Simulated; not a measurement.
## Ta5Si3 — 181Ta nuclear quadrupole resonance

Cell: an entry of the Crystallography Open Database (COD) whose atoms were relaxed with PBE, the cell held.

```cif
data_Ta5Si3
_symmetry_space_group_name_H-M 'I4/mcm'
_symmetry_Int_Tables_number 140
_cell_length_a 6.5170
_cell_length_b 6.5170
_cell_length_c 11.8730
_cell_angle_alpha 90.000
_cell_angle_beta 90.000
_cell_angle_gamma 90.000
loop_
_atom_site_label
_atom_site_type_symbol
_atom_site_symmetry_multiplicity
_atom_site_Wyckoff_symbol
_atom_site_fract_x
_atom_site_fract_y
_atom_site_fract_z
Ta1 Ta 16 l 0.1645 0.6645 0.1504
Ta9 Ta 4 c 0.0000 0.0000 0.0000
Si11 Si 4 a 0.0000 0.0000 0.2500
Si13 Si 8 h 0.8698 0.3698 0.5000
```

One atom of each set is listed; the run and its k-mesh use a cell of 16 atoms with edges of 7.52, 7.52, 7.52 Å.

All values are calculated (DFT, PBE, plane waves and PAW (field gradients read without the response of the frozen cores, which leaves them typically 4 to 6 % off), scalar-relativistic, 420 eV cutoff, Γ-centred 6×6×6 k-points, Fermi–Dirac smearing 0.05 eV), not measured.

181Ta: I = 7/2, Q = 3170 mb (year-2017 value). Static lattice, zero field.

Question: Predict the zero-field 181Ta lines of each site.

Answer: For I = 7/2 and η = 0 the lines are |C_Q|/14 times 1, 2 and 3; η shifts the lowest up most. At large η the states mix, and weaker lines appear at sums of the main ones; lines under 5 % of the strongest are left out.

```
site  atoms  V_zz (10²¹ V/m²)  C_Q (MHz)     η    line frequencies (MHz)
 Ta1      8             -8.51       -652  0.70  84.6, 96.0, 132.5, 180.7
 Ta9      2             12.11        928  0.00        66.3, 132.6, 198.8
```

An axis of threefold or higher order runs through Ta9, so V_zz lies along it and η is zero.

With no gap above 0.1 eV, as in a metal, the gradients converge slowly in k; expect changes of a tenth or more on a denser mesh. Without spin–orbit coupling the gradients at and beside Ta can be off by some per cent, at some sites by more.

The run behind this (16 atoms in its input) took 86 s on one thread of AMD EPYC 9R14 (Zen 4), with a peak memory of 0.96 GiB. The command was `dft run input.yaml --threads 1 --pin off --max-ram 3072MiB --backend cpu --events-out ev --progress --plain --runs-dir out`. The host was shared, so the time is rough. The program was a development build.
